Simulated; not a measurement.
## Debugging a calculation of AlGa₃N₄

Intended: AlGa₃N₄, PBE, plane waves and PAW. The input: Its settings were carried over from an input for a code that works in rydberg.

```yaml
crystal:
  lattice:
    - [4.47168536, 0.0, 0.0]
    - [0.0, 4.47168536, 0.0]
    - [0.0, 0.0, 4.47168536]
  atoms:
    - { symbol: Al, position: [0.0, 0.0, 0.0] }
    - { symbol: Ga, position: [0.5, 0.5, 0.0] }
    - { symbol: Ga, position: [0.5, 0.0, 0.5] }
    - { symbol: Ga, position: [0.0, 0.5, 0.5] }
    - { symbol: "N", position: [0.75571442, 0.75571442, 0.24428558] }
    - { symbol: "N", position: [0.75571442, 0.24428558, 0.75571442] }
    - { symbol: "N", position: [0.24428558, 0.75571442, 0.75571442] }
    - { symbol: "N", position: [0.24428558, 0.24428558, 0.24428558] }
basis:
  ecutwfc: 50
kpoints:
  mp_grid: { grid: [6, 6, 6] }
hamiltonian:
  xc: pbe
scf:
  occupations: { method: gaussian, width: 0.02 }
  max_iter: 99
output:
  forces: true
  stress: true
  eigenvalues: true
```

Command:

```bash
dft run input.yaml --threads 2 --pin off --max-ram 5120MiB --backend cpu --events-out ev --progress --plain --runs-dir out
```

From the log (HF is the Harris–Foulkes energy, dr2 the density residual in eV):

```text
Warning: basis.ecutwfc = 50 eV is below the records' recommended 420 eV, and the density's cutoff is lower with it unless basis.ecutrho_ratio is high enough to keep the records' density cutoff: compare with a run at a higher cutoff
Pseudopotential: Al, paw, valence charge 3, recommended cutoff 420 eV (normal)
Pseudopotential: Ga, paw, valence charge 13, recommended cutoff 420 eV (normal)
Pseudopotential: N, paw, valence charge 5, recommended cutoff 420 eV (normal)
Crystal: 8 atoms, lattice volume = 89.416 Å³
Basis set: ecut = 50 eV, 81 PW (Γ), exchange–correlation on 24×24×24 points (8 copies of the dense FFT grid, shifted against one another)
Bands: 39, of which v1, the nominal top of the filled ones, is band 31 counted from 1 (30 counted from 0)
Symmetry: 24 space group operations
Space group: P-43m (ITA 215), of the structure as read, at distance tolerance 4.5e-5 Å
k-points: 20 of 216 (time reversal used)
Initial density: superposition of atomic densities, corrected by the library's trained network
SCF iter   1: HF=-12570.546249 eV  Δρ=1.94e0  dr2=2.21e3
SCF iter   2: HF=-11198.641190 eV  Δρ=2.76e-1  dr2=9.37e1
SCF iter   3: HF=-11151.454688 eV  Δρ=8.48e-2  dr2=1.09e1
automatic band count: iteration 3 solves 38 bands in place of 39: the levels show a gap, and the empty bands left out lie too high to hold charge; the band table lists the bands solved (type scf.n_extra_bands for more)
SCF iter   4: HF=-11146.384612 eV  Δρ=1.58e-2  dr2=5.17e-1
automatic band count: iteration 4 solves 37 bands in place of 38: the levels show a gap, and the empty bands left out lie too high to hold charge; the band table lists the bands solved (type scf.n_extra_bands for more)
   ...
automatic band count: iteration 5 solves 36 bands in place of 37: the levels show a gap, and the empty bands left out lie too high to hold charge; the band table lists the bands solved (type scf.n_extra_bands for more)
SCF iter   7: HF=-11146.217060 eV  Δρ=9.01e-5  dr2=1.16e-5
SCF iter   8: HF=-11146.217057 eV  Δρ=3.19e-5  dr2=1.49e-6
SCF iter   9: F=-11146.217056 eV  HF=-11146.217056 eV  Δρ=1.90e-6  dr2=7.12e-9
SCF 1 converged in 9 iterations: F = -11146.217056 eV  dr2 = 7.12e-9
SCF converged after 9 iterations
Free energy (F): -11146.217056 eV
E sigma→0 (E₀):  -11146.217055 eV
Entropy (-TS):   -0.000002 eV (-0.000 meV/atom)
Fermi energy:    15.466901 eV
--- Forces (eV/Å), atoms counted from 1 ---
  atom   1  Al    -0.00000000     0.00000000     0.00000000
  atom   2  Ga     0.00000000    -0.00000000    -0.00000000
  atom   3  Ga     0.00000000    -0.00000000    -0.00000000
  atom   4  Ga    -0.00000000    -0.00000000     0.00000000
  atom   5  N    -13.14198066   -13.14198066    13.14198066
  atom   6  N    -13.14198066    13.14198066   -13.14198066
  atom   7  N     13.14198066   -13.14198066   -13.14198066
  atom   8  N     13.14198066    13.14198066    13.14198066
--- Stress (GPa, compression-positive) ---
     -500.201432      -0.000000       0.000000
       -0.000000    -500.201432       0.000000
        0.000000       0.000000    -500.201432
  P = ⅓ Tr σ = -500.2014 GPa (-5002.014 kbar)
```

Problem. The run converged, but its numbers aren't those of the intended crystal and state. Why?

Solution. The fault is a cutoff meant in rydberg typed as eV. A bare number is read in eV; 1 Ry is 13.606 eV. The cure is a cutoff in eV, here the recommended one.

Mended input, as a difference (which also takes the iteration limit of the reference run):

```diff
 basis:
-  ecutwfc: 50
+  ecutwfc: 420
 scf:
-  max_iter: 99
```

Result of the mended run: a pressure of 4.99 GPa, a largest force of 0.005 eV/Å, a gap on the mesh of 2.33 eV. The faulty run's energy lay 285 eV per atom higher.

The mended run took 4.6 s on 2 threads of Intel(R) Xeon(R) Processor @ 2.70GHz, with other jobs on the host, peak memory 0.38 GiB.